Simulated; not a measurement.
# Property card for RbCaH$_{3}$

All numbers below come from DFT PBE, scalar-relativistic, plane waves, PAW.

Settings: cutoff 420 eV, Γ-centred mesh 6×6×6 on the computed 5-atom cell, Gaussian smearing of 0.02 eV; no spin polarisation.

The structure is relaxed at this level of theory with its symmetry kept. Whether it is the stable form of this composition wasn't checked.

Space group Pm-3m (No. 221). a = 4.540 Å, b = 4.540 Å, c = 4.540 Å, α = 90.00°, β = 90.00°, γ = 90.00°
```json
{"atom": "Rb", "site": "1a", "symmetry": "m-3m", "x": "0.0000", "y": "0.0000", "z": "0.0000"}
{"atom": "Ca", "site": "1b", "symmetry": "m-3m", "x": "0.5000", "y": "0.5000", "z": "0.5000"}
{"atom": "H", "site": "3c", "symmetry": "4/mm.m", "x": "0.0000", "y": "0.5000", "z": "0.5000"}
```

* Space group: Pm-3m (No. 221)
* Volume per atom: 18.72 Å³
* Formation energy from the elements' standard states (uncorrected): -0.385 eV/atom
* Kohn–Sham band gap: 3.28 eV
* Löwdin character of the top 1 eV of the valence band: H 1s 88 %, unprojected 5 %
* Bader charges (e): Rb (1 in the cell) 0.77, Ca (1 in the cell) 1.46, H (3 in the cell) -0.74

Timing: 4 timed runs behind this took 4 to 63 s of wall time each, on one thread (processor not recorded). Of these: PBE single point, 63 s. Launch command of the longest: `dft run input.yaml --threads 1 --pin off --max-ram 2560MiB --backend cpu --events-out ev --progress --plain --runs-dir out`. The program was a development build.
